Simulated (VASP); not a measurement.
A run of VASP 6.6.1:

POSCAR

```
SrMg2
1.0
    3.7163379493      0.0000000000      0.0000000000
   -1.8581689747      3.2184430732      0.0000000000
    0.0000000000      0.0000000000     16.8646130000
Sr Mg
2 4
Direct
    0.6666666667      0.3333333333      0.7500000000
    0.3333333333      0.6666666667      0.2500000000
    0.3333333333      0.6666666667      0.5736380000
    0.3333333333      0.6666666667      0.9263620000
    0.6666666667      0.3333333333      0.0736380000
    0.6666666667      0.3333333333      0.4263620000
```

INCAR.step1

```
SYSTEM = SrMg2
ALGO = Normal
EDIFF = 1E-6
ENCUT = 520
GGA = PE
ISIF = 2
ISMEAR = -1
LASPH = .TRUE.
LCHARG = .TRUE.
LREAL = .FALSE.
LWAVE = .FALSE.
NBANDS = 23
NELM = 60
PREC = Accurate
SIGMA = 0.05
```

KPOINTS.step1

```
k-points
0
G
  8 8 2
  0 0 0
```

The input INCAR.step2:

```
SYSTEM = SrMg2
ALGO = Normal
EDIFF = 1E-6
ENCUT = 520
GGA = PE
ICHARG = 11
ISIF = 2
ISMEAR = 0
LASPH = .TRUE.
LCHARG = .FALSE.
LREAL = .FALSE.
LWAVE = .FALSE.
NBANDS = 23
NELM = 60
PREC = Accurate
SIGMA = 0.05
```

Contents of KPOINTS.step2:

```
path GMKGALHA,LM,KH
15
line-mode
reciprocal
 0.0000000000  0.0000000000  0.0000000000  G
 0.5000000000  0.0000000000  0.0000000000  M

 0.5000000000  0.0000000000  0.0000000000  M
 0.3333333333  0.3333333333  0.0000000000  K

 0.3333333333  0.3333333333  0.0000000000  K
 0.0000000000  0.0000000000  0.0000000000  G

 0.0000000000  0.0000000000  0.0000000000  G
 0.0000000000  0.0000000000  0.5000000000  A

 0.0000000000  0.0000000000  0.5000000000  A
 0.5000000000  0.0000000000  0.5000000000  L

 0.5000000000  0.0000000000  0.5000000000  L
 0.3333333333  0.3333333333  0.5000000000  H

 0.3333333333  0.3333333333  0.5000000000  H
 0.0000000000  0.0000000000  0.5000000000  A

 0.5000000000  0.0000000000  0.5000000000  L
 0.5000000000  0.0000000000  0.0000000000  M

 0.3333333333  0.3333333333  0.0000000000  K
 0.3333333333  0.3333333333  0.5000000000  H
```

Potentials or basis: VASP PAW PBE potentials, release 64 (Sr_sv, Mg).

Launch:

```console
$ cat potpaw_PBE.64/Sr_sv/POTCAR potpaw_PBE.64/Mg/POTCAR > POTCAR
$ cp INCAR.step1 INCAR
$ cp KPOINTS.step1 KPOINTS
$ mpirun -np 1 vasp_std > vasp.out
$ cp INCAR.step2 INCAR
$ cp KPOINTS.step2 KPOINTS
$ mpirun -np 1 vasp_std > vasp.out
```

Hardware: 1 thread of Intel(R) Xeon(R) Platinum 8375C CPU @ 2.90GHz (Ice Lake) (shared host).

Task: How long does it take, and how much memory?

Result: Wall time 8.5 min on 1 thread of Intel(R) Xeon(R) Platinum 8375C CPU @ 2.90GHz (Ice Lake), on a shared host, peak memory 0.7 GiB. Counts: scf iterations 8, k points 135.
